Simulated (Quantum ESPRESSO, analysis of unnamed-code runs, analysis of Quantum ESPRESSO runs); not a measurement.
# Local vibrational mode of the Na-H pair in ZnO (PBE) (Quantum ESPRESSO)

Aim: the local vibrational mode of the Na-H pair in ZnO, to be set beside the measurement. Set-up: PBE, GBRV 1.5 PBE, 72-site cell, PBE lattice, k: the zone centre alone, anharmonic cut along the mode. The model is a cell of 72 host atoms with Na put on another atom's site and H put in between. The frequencies come from force constants among the defect atom and its neighbours, with the masses of the isotopes named.

Measured beforehand: O-H stretch, 1H: 3304 cm⁻¹ at 9 K, by FTIR absorption (“Critical increase in Na-doping facilitates acceptor band movements that yields ~180 meV shallow hole conduction in ZnO bulk crystals”, 2017, pmc:5341155).

Program: Quantum ESPRESSO 7.5. Level of theory: Quantum ESPRESSO plane-wave DFT, PBE, GBRV 1.5 PBE potentials; relaxation of all atoms of a defect supercell. Results are calculated unless marked as measured.

**1. The structure**

The cell holds 73 atoms: 35 Zn, 36 O, 1 Na and 1 H. Its edges and angles: a = 9.842 Å, b = 9.842 Å, c = 10.593 Å, α = 90.0°, β = 90.0°, γ = 120.0°. It derives from ZnO (space group P6_3mc). Nearest the centre at fractional (0.556, 0.444, 0.642): O39 at 0.50 Å, H73 at 1.50 Å, Na38 at 1.53 Å, Zn61 at 2.22 Å, Zn29 at 2.22 Å, Zn37 at 2.23 Å, O60 at 2.85 Å, O28 at 2.87 Å.

The host's primitive cell comes from a first run (Quantum ESPRESSO plane-wave DFT, PBE, GBRV 1.5 PBE potentials; relaxation of cell and atoms of a defect-free cell): vectors of 3.281, 3.281 and 5.297 Å. That is 12.34 Å³ an atom, 3.7 % over the diffraction cell's volume. The supercell is built on it.

**2. Relaxation, charge 0**

Every later number rests on the structure around the defect, so the atoms are relaxed at the host's lattice first.

The input, pw.in:

```
&CONTROL
  calculation = 'relax'
  prefix = 'pwscf'
  outdir = './tmp'
  pseudo_dir = './pseudo'
  tprnfor = .true.
  disk_io = 'low'
  nstep = 70
  forc_conv_thr = 0.00039
  etot_conv_thr = 0.0001
/
&SYSTEM
  ibrav = 0
  nat = 73
  ntyp = 4
  ecutwfc = 45
  ecutrho = 360
  nbnd = 467
  occupations = 'smearing'
  smearing = 'fd'
  degauss = 0.00073499
  nosym = .true.
/
&ELECTRONS
  conv_thr = 7d-08
  electron_maxstep = 100
  mixing_beta = 0.5
/
&IONS
  ion_dynamics = 'bfgs'
/
ATOMIC_SPECIES
Zn    65.3800 zn_pbe_v1.uspp.F.UPF
O     15.9990 o_pbe_v1.2.uspp.F.UPF
Na    22.9898 na_pbe_v1.5.uspp.F.UPF
H      1.0080 h_pbe_v1.4.uspp.F.UPF
CELL_PARAMETERS angstrom
   9.8424224608    0.0000000000    0.0000000000
  -4.9212112304    8.5237879669    0.0000000000
   0.0000000000    0.0000000000   10.5930620368
ATOMIC_POSITIONS crystal
Zn     0.1095221551    0.2205050020    0.2510816076
Zn     0.2200965135    0.1100290671   -0.0008106331
O      0.2212345123    0.1123256854    0.1901593367
O      0.1110916024    0.2242393660    0.4393834232
Zn     0.1128684626    0.2220130545    0.7507256879
Zn     0.2233442097    0.1133796335    0.4995063368
O      0.2210022912    0.1104618150    0.6879041245
O      0.1117343186    0.2208946911    0.9385196471
Zn     0.1107307468    0.5567508746    0.2513352770
Zn     0.2211372636    0.4437138732    0.0016534254
O      0.2241381112    0.4447623216    0.1886030697
O      0.1121410299    0.5559112952    0.4378265294
Zn     0.1091982239    0.5545899549    0.7488951734
Zn     0.2221728775    0.4458614047    0.4986585204
O      0.2208042314    0.4424085352    0.6903783298
O      0.1103758675    0.5555518496    0.9377557206
Zn     0.1131240866    0.8898683118    0.2490187650
Zn     0.2214599241    0.7754978419   -0.0002869528
O      0.2202784718    0.7757869707    0.1890452241
O      0.1095937133    0.8869550057    0.4404554137
Zn     0.1095549787    0.8892533188    0.7509211975
Zn     0.2203437193    0.7767892012    0.4988581299
O      0.2201559565    0.7776139542    0.6891319229
O      0.1119568899    0.8911850689    0.9397847944
Zn     0.4457627656    0.2244554309    0.2505366255
Zn     0.5557847546    0.1092459415    0.0003718598
O      0.5574536649    0.1117045098    0.1884569034
O      0.4429522225    0.2226437766    0.4385439410
Zn     0.4431292667    0.2203398162    0.7489163078
Zn     0.5553389349    0.1099125088    0.4984048320
O      0.5577795717    0.1128647053    0.6895984880
O      0.4424002983    0.2205845716    0.9402458909
Zn     0.4431612391    0.5543278652    0.2514724130
Zn     0.5539701783    0.4421794955   -0.0002684629
O      0.5544519609    0.4440670257    0.1911747496
O      0.4425192329    0.5556939705    0.4391725373
Zn     0.4426164252    0.5558834846    0.7502520653
Na     0.5555483182    0.4434995657    0.4983152610
O      0.5538761948    0.4421948991    0.6896668806
O      0.4450028048    0.5553466142    0.9412933118
Zn     0.4445657539    0.8875874415    0.2513861586
Zn     0.5559112893    0.7771682955    0.0017053510
O      0.5551575723    0.7774582285    0.1876591937
O      0.4449916178    0.8908951355    0.4403991475
Zn     0.4438115392    0.8875571790    0.7515426812
Zn     0.5571723562    0.7790293528    0.4986836840
O      0.5563374604    0.7799429363    0.6888447014
O      0.4433514245    0.8879608242    0.9411491063
Zn     0.7792787763    0.2231255460    0.2514327157
Zn     0.8883349717    0.1093183226   -0.0011872270
O      0.8902231968    0.1132859240    0.1901870062
O      0.7769722118    0.2199109328    0.4395174967
Zn     0.7767895541    0.2235327504    0.7496409230
Zn     0.8882139193    0.1123805550    0.4989684906
O      0.8904191505    0.1108169924    0.6884773380
O      0.7763732990    0.2205049738    0.9383340938
Zn     0.7794890789    0.5551719385    0.2494031522
Zn     0.8878680787    0.4457329978   -0.0003214742
O      0.8868216961    0.4435305399    0.1886302403
O      0.7758639010    0.5535795395    0.4400609627
Zn     0.7782889312    0.5577016161    0.7505453917
Zn     0.8902510529    0.4466907891    0.5004866509
O      0.8907723424    0.4458534416    0.6905553889
O      0.7768443680    0.5542178909    0.9410480454
Zn     0.7797645655    0.8906187493    0.2492532406
Zn     0.8879301251    0.7777832016   -0.0016747893
O      0.8910285413    0.7796159147    0.1892150980
O      0.7787812035    0.8875669729    0.4397207481
Zn     0.7799554783    0.8903403602    0.7506054080
Zn     0.8871932328    0.7776779625    0.5010930288
O      0.8887042021    0.7762726449    0.6881676208
O      0.7795889298    0.8887473265    0.9388135324
H      0.5566534265    0.4466873359    0.7840515932
K_POINTS gamma
```

Launch:

```bash
OMP_NUM_THREADS=1 mpirun -n 4 pw.x -in pw.in > pw.out
```

The program printed:

```text
This program is part of the open-source Quantum ESPRESSO suite
     for quantum simulation of materials; please cite
         "P. Giannozzi et al., J. Phys.:Condens. Matter 21 395502 (2009);
         "P. Giannozzi et al., J. Phys.:Condens. Matter 29 465901 (2017);
         "P. Giannozzi et al., J. Chem. Phys. 152 154105 (2020);
          URL
     in publications or presentations arising from this work. More details at

     gamma-point specific algorithms are used

     Subspace diagonalization in iterative solution of the eigenvalue problem:
     one sub-group per band group will be used
     scalapack distributed-memory algorithm (size of sub-group:  2*  2 procs)

     --------------------
     sticks:   dense  smooth     PW     G-vecs:    dense   smooth      PW
     Min        2148    1066    266               172976    61166    7634
     Max        2149    1068    268               172980    61180    7644
     Sum        8593    4267   1069               691909   244687   30559

     Using Slab Decomposition

     bravais-lattice index     =            0
     lattice parameter (alat)  =      18.5995  a.u.
     unit-cell volume          =    5997.2583 (a.u.)^3
     number of atoms/cell      =           73
     number of atomic types    =            4
     number of electrons       =       926.00
     number of Kohn-Sham states=          467
     kinetic-energy cutoff     =      45.0000  Ry
     charge density cutoff     =     360.0000  Ry
     scf convergence threshold =      7.0E-08
     mixing beta               =       0.5000
     number of iterations used =            8  plain     mixing
     energy convergence thresh.=      1.0E-04
     force convergence thresh. =      3.9E-04
     Exchange-correlation=  SLA  PW   PBX  PBC
                           (   1   4   3   4   0   0   0)
     nstep                     =           70

     celldm(1)=  18.599483  celldm(2)=   0.000000  celldm(3)=   0.000000
     celldm(4)=   0.000000  celldm(5)=   0.000000  celldm(6)=   0.000000

     crystal axes: (cart. coord. in units of alat)
               a(1) = (   1.000000   0.000000   0.000000 )
               a(2) = (  -0.500000   0.866025   0.000000 )
               a(3) = (   0.000000   0.000000   1.076266 )

     reciprocal axes: (cart. coord. in units 2 pi/alat)
               b(1) = (  1.000000  0.577350 -0.000000 )
               b(2) = (  0.000000  1.154701  0.000000 )
               b(3) = (  0.000000 -0.000000  0.929139 )

     PseudoPot. # 1 for Zn read from file:
     zn_pbe_v1.uspp.F.UPF
     Pseudo is Ultrasoft, Zval = 20.0
     Generated by new atomic code, or converted to UPF format
     Using radial grid of  943 points,  6 beta functions with:
                l(1) =   0
                l(2) =   0
                l(3) =   1
                l(4) =   1
                l(5) =   2
                l(6) =   2
     Q(r) pseudized with  8 coefficients,  rinner =    1.100   1.100   1.100
                                                       1.100   1.100

     PseudoPot. # 2 for O  read from file:
     o_pbe_v1.2.uspp.F.UPF
     Pseudo is Ultrasoft + core correction, Zval =  6.0
     Generated by new atomic code, or converted to UPF format
     Using radial grid of  737 points,  5 beta functions with:
                l(1) =   0
                l(2) =   0
                l(3) =   1
                l(4) =   1
                l(5) =   2
     Q(r) pseudized with  8 coefficients,  rinner =    0.900   0.900   0.900
                                                       0.900   0.900

     PseudoPot. # 3 for Na read from file:
     na_pbe_v1.5.uspp.F.UPF
     Pseudo is Ultrasoft, Zval =  9.0
     Generated by new atomic code, or converted to UPF format
     Using radial grid of  819 points,  5 beta functions with:
                l(1) =   0
                l(2) =   0
                l(3) =   1
                l(4) =   1
                l(5) =   2
     Q(r) pseudized with  8 coefficients,  rinner =    1.250   1.250   1.250
                                                       1.250   1.250

     PseudoPot. # 4 for H  read from file:
     h_pbe_v1.4.uspp.F.UPF
     Pseudo is Ultrasoft, Zval =  1.0
     Generated by new atomic code, or converted to UPF format
     Using radial grid of  615 points,  2 beta functions with:
                l(1) =   0
                l(2) =   0
     Q(r) pseudized with  8 coefficients,  rinner =    0.700

     atomic species   valence    mass     pseudopotential
     Zn               20.00    65.38000     Zn( 1.00)
     O                 6.00    15.99900     O ( 1.00)
     Na                9.00    22.98980     Na( 1.00)
     H                 1.00     1.00800     H ( 1.00)

     No symmetry found

   Cartesian axes

     site n.     atom                  positions (alat units)
         1        Zn     tau(   1) = (  -0.0007303   0.1909629   0.2702305  )
         2        Zn     tau(   2) = (   0.1650820   0.0952880  -0.0008725  )
         3        O      tau(   3) = (   0.1650717   0.0972769   0.2046620  )
         4        O      tau(   4) = (  -0.0010281   0.1941970   0.4728933  )
         5        Zn     tau(   5) = (   0.0018619   0.1922689   0.8079803  )
         6        Zn     tau(   6) = (   0.1666544   0.0981896   0.5376016  )
         7        O      tau(   7) = (   0.1657714   0.0956627   0.7403676  )
         8        O      tau(   8) = (   0.0012870   0.1913004   1.0100965  )
         9        Zn     tau(   9) = (  -0.1676447   0.4821604   0.2705035  )
        10        Zn     tau(  10) = (  -0.0007197   0.3842675   0.0017795  )
        11        O      tau(  11) = (   0.0017570   0.3851755   0.2029870  )
        12        O      tau(  12) = (  -0.1658146   0.4814333   0.4712177  )
        13        Zn     tau(  13) = (  -0.1680968   0.4802890   0.8060102  )
        14        Zn     tau(  14) = (  -0.0007578   0.3861273   0.5366891  )
        15        O      tau(  15) = (  -0.0004000   0.3831370   0.7430305  )
        16        O      tau(  16) = (  -0.1674001   0.4811220   1.0092743  )
        17        Zn     tau(  17) = (  -0.3318101   0.7706486   0.2680104  )
        18        Zn     tau(  18) = (  -0.1662890   0.6716008  -0.0003088  )
        19        O      tau(  19) = (  -0.1676150   0.6718512   0.2034629  )
        20        O      tau(  20) = (  -0.3338838   0.7681256   0.4740471  )
        21        Zn     tau(  21) = (  -0.3350717   0.7701160   0.8081908  )
        22        Zn     tau(  22) = (  -0.1680509   0.6727192   0.5369039  )
        23        O      tau(  23) = (  -0.1686510   0.6734334   0.7416891  )
[...]
atom    3 type  2   force =     0.00000311    0.00000060    0.00008882
     atom    4 type  2   force =    -0.00007487    0.00000672   -0.00003861
     atom    5 type  1   force =     0.00003951   -0.00001084    0.00004772
     atom    6 type  1   force =     0.00009159    0.00000223    0.00000114
     atom    7 type  2   force =     0.00012227    0.00004781   -0.00001517
     atom    8 type  2   force =     0.00007072    0.00003263   -0.00006171
     atom    9 type  1   force =    -0.00002904    0.00006766    0.00007590
     atom   10 type  1   force =    -0.00005433   -0.00000111    0.00008508
     atom   11 type  2   force =     0.00004324    0.00003438    0.00002523
     atom   12 type  2   force =     0.00007036   -0.00002587   -0.00009637
     atom   13 type  1   force =     0.00000140   -0.00001559    0.00005382
     atom   14 type  1   force =     0.00008870    0.00005270   -0.00000854
     atom   15 type  2   force =     0.00011927    0.00002506    0.00002827
     atom   16 type  2   force =    -0.00003343   -0.00006178   -0.00000605
[...]
Total force =     0.001023     Total SCF correction =     0.000051
     Energy error            =      2.5E-06 Ry
     Gradient error          =      4.0E-04 Ry/Bohr

     number of scf cycles    =  25
     number of bfgs steps    =  24

     energy             old  =  -17415.7619927244 Ry
     energy             new  =  -17415.7619952203 Ry

     CASE: energy            _new < energy            _old

     new trust radius        =       0.0006849907 bohr
     new conv_thr            =       0.0000000007 Ry

ATOMIC_POSITIONS (crystal)
Zn               0.1111521955        0.2222508642        0.2489270752
Zn               0.2209881108        0.1106028032       -0.0000002888
O                0.2212741822        0.1108582464        0.1870200540
O                0.1099337619        0.2216752210        0.4380115184
Zn               0.1092799939        0.2213230845        0.7494351986
Zn               0.2212144725        0.1099138572        0.4956157378
O                0.2192589881        0.1101521770        0.6871888479
O                0.1107247840        0.2219541606        0.9377399320
Zn               0.1110000531        0.5555156497        0.2489740498
Zn               0.2210985187        0.4435701182       -0.0000375781
O                0.2213409874        0.4437605106        0.1869841686
O                0.1110662225        0.5558577387        0.4370274762
Zn               0.1110625054        0.5560052607        0.7480190359
Zn               0.2210981872        0.4447489485        0.4954987111
O                0.2190711600        0.4424527532        0.6870789794
O                0.1110093606        0.5555350354        0.9368004991
[...]
NEW-OLD atomic charge density approx. for the potential

     Check: negative core charge=   -0.000002

     Self-consistent Calculation

     iteration #  1     ecut=    45.00 Ry     beta= 0.50
     Davidson diagonalization with overlap
     ethr =  1.00E-06,  avg # of iterations =  2.0

     Threshold (ethr) on eigenvalues was too large:
     Diagonalizing with lowered threshold

     Davidson diagonalization with overlap
     ethr =  4.68E-11,  avg # of iterations =  5.0

     total energy              =  -17415.76199654 Ry
     estimated scf accuracy    <       0.00000045 Ry

     iteration #  2     ecut=    45.00 Ry     beta= 0.50
     Davidson diagonalization with overlap
     ethr =  4.83E-11,  avg # of iterations =  3.0

     total energy              =  -17415.76199660 Ry
     estimated scf accuracy    <       0.00000014 Ry

     iteration #  3     ecut=    45.00 Ry     beta= 0.50
     Davidson diagonalization with overlap
     ethr =  1.49E-11,  avg # of iterations =  3.0

     total energy              =  -17415.76199663 Ry
     estimated scf accuracy    <       0.00000003 Ry

     iteration #  4     ecut=    45.00 Ry     beta= 0.50
     Davidson diagonalization with overlap
     ethr =  2.77E-12,  avg # of iterations =  3.0

     total energy              =  -17415.76199664 Ry
     estimated scf accuracy    <          2.2E-09 Ry

     iteration #  5     ecut=    45.00 Ry     beta= 0.50
     Davidson diagonalization with overlap
     ethr =  2.39E-13,  avg # of iterations =  3.0

     End of self-consistent calculation

          k = 0.0000 0.0000 0.0000 ( 15280 PWs)   bands (ev):

  -115.7176-115.7129-115.7105-115.6389-115.3931-115.3924-115.3919-115.3183
  -115.3182-115.3181-115.3128-115.3126-115.3122-115.3119-115.3114-115.3111
  -115.2918-115.2911-115.2139-115.2139-115.2137-115.1934-115.1932-115.1931
  -115.1851-115.1555-115.0833-115.0828-115.0827-115.0343-115.0340-115.0337
  -115.0335-115.0334-115.0332 -69.9813 -69.9760 -69.9733 -69.8867 -69.8821
[...]
5.9337   6.0169   6.2145   6.2674   6.2677   6.2864   6.3357   6.3362
     6.3424   6.3617   6.3620   6.4138   6.5866   6.5870   6.6731   6.7602
     6.7605   6.8046   6.8052   6.8140   6.8144   6.8166   6.8380   6.8520
     6.8521   6.8867   6.8870   6.9246   6.9345   6.9706   6.9767   6.9769
     7.0029   7.0272   7.0274   7.0405   7.0452   7.0452   7.1180   7.1771
     7.1827   7.1828   7.3201   7.3246   7.3250   7.3840   7.3843   7.4441
     7.5178   7.5190   7.6084   7.6086   7.6092   7.6683   7.6684   7.7774
     7.7776   7.7911   7.9191   7.9192   8.1037   8.2740   8.2741   8.9624
    11.5148  11.6189  12.2636

     the Fermi energy is     8.6083 ev

!    total energy              =  -17415.76199664 Ry
     estimated scf accuracy    <          5.6E-10 Ry
     smearing contrib. (-TS)   =      -0.00000000 Ry
     internal energy E=F+TS    =  -17415.76199664 Ry

     The total energy is F=E-TS. E is the sum of the following terms:
     one-electron contribution =  -14508.96227638 Ry
     hartree contribution      =    7625.71797522 Ry
     xc contribution           =   -1758.66564775 Ry
     ewald contribution        =   -8773.85204772 Ry

     convergence has been achieved in   5 iterations

     Forces acting on atoms (cartesian axes, Ry/au):

[...]
atom   66 type  1   force =     0.00000390   -0.00000168    0.00001238
     atom   67 type  2   force =     0.00002620   -0.00000640    0.00003665
     atom   68 type  2   force =     0.00001416   -0.00002258   -0.00000186
     atom   69 type  1   force =     0.00000624    0.00001269    0.00007170
     atom   70 type  1   force =    -0.00002793   -0.00009608   -0.00000709
     atom   71 type  2   force =    -0.00003614   -0.00007999    0.00001137
     atom   72 type  2   force =     0.00000858   -0.00010315   -0.00005216
     atom   73 type  4   force =     0.00002391   -0.00003906    0.00021362

     Total force =     0.000784     Total SCF correction =     0.000119
     SCF correction compared to forces is large: reduce conv_thr to get better values
     Energy error            =      1.4E-06 Ry
     Gradient error          =      2.4E-04 Ry/Bohr

     bfgs converged in  26 scf cycles and  25 bfgs steps
     (criteria: energy <  1.0E-04 Ry, force <  3.9E-04 Ry/Bohr)

     End of BFGS Geometry Optimization

     Final energy             =  -17415.7619966358 Ry

     File ./tmp/pwscf.bfgs deleted, as requested
Begin final coordinates

ATOMIC_POSITIONS (crystal)
[...]
Zn               0.8889824664        0.7785801013        0.0000059974
O                0.8888733149        0.7784612580        0.1870324443
O                0.7782314563        0.8900144923        0.4380053927
Zn               0.7784648159        0.8904536399        0.7494108009
Zn               0.8900138720        0.7787344338        0.4955644602
O                0.8896524422        0.7805023150        0.6871409780
O                0.7777334412        0.8889423390        0.9377167172
H                0.5551562005        0.4450504044        0.8177327302
End final coordinates

=------------------------------------------------------------------------------=
   JOB DONE.
=------------------------------------------------------------------------------=
```

It took 37 min on 4 MPI ranks of Arm Neoverse V1, shared host; peak memory 2.3 GiB; 2.5 h of CPU time.

[end of part 1 of 3]

[Logs are printed without paths, hosts, clocks, repeated set-up lines and the standing remarks that a program may print on its own settings, such as how far it seeks lower states.]

[Hosts, paths, dates, database ids (printed as entryN), source tags and the programs' standing remarks are cut or masked in the printed files.]

[For some hosts the program warned that the k-mesh of the response run may be too coarse for force constants and the static dielectric constant; such warnings are not shown here.]
